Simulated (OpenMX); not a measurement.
Crystal: VSe2.

```
Se V
1.0
     3.35500    0.00000    0.00000
    -1.67750    2.90552    0.00000
     0.00000    0.00000    6.13400
Se V
2 1
Direct
  0.66667 0.33333 0.75000
  0.33333 0.66667 0.25000
  0.00000 0.00000 0.00000
```

| Property | Result |
| --- | --- |
| Program | OpenMX 3.8.5 |
| Task | single point |
| Functional | PBE |
| Potentials or basis | OpenMX 2013 PBE set, Se7.0-s3p2d2, V6.0-s3p2d2, grid cutoff 400 Ry |
| k mesh | 9 × 9 × 5 |
| Occupations | fermi-dirac, width 0.05 eV |
| Spin | collinear spin, ferromagnetic start |
| Starting moments | [0.0, 0.0, 2.0] μB |

On this cell: pressure 3.7 GPa; largest force 0.594 eV/Å; net moment 0.71 μB per cell; site moments Se -0.08; V +0.88 μB; band gap on the k mesh none (metal or under the smearing width).

The same run follows on a disturbed copy (atoms moved at random, drawn with an rms of 0.05 Å):

```
Se V
1.0
     3.35500    0.00000    0.00000
    -1.67750    2.90552    0.00000
     0.00000    0.00000    6.13400
Se V
2 1
Direct
  0.66812 0.31242 0.75571
  0.33643 0.66243 0.24805
  0.01319 0.00312 0.99126
```

Problem. What does the disturbed cell give?

Solution. The energy (extrapolated to zero smearing) moves by +29.2 meV/atom; pressure 5.6 GPa; largest force 1.610 eV/Å; net moment 0.73 μB per cell; site moments Se -0.06, -0.10; V +0.88 μB; band gap on the k mesh none (metal or under the smearing width).

Forces on the atoms (eV/Å):
```
Se  -0.048  0.394 -1.560
Se   0.095 -0.027  0.389
V   -0.047 -0.367  1.170
```

Caveats: the basis of atomic orbitals isn't converged, which shifts pressures, moduli and gaps; this functional lacks dispersion, which binds the layers, so the pressure and a relaxed spacing across them are unreliable (some runs).

Cost: of two timed runs behind this (PBE single point; inputs of 3 atoms), the shorter took 4.4 min of wall time and the longer 4.5 min, on one thread of Arm Neoverse V1. Launch command: `openmx VSe2.dat -nt 1 > VSe2.std`. The hosts were shared, so the times are rough.
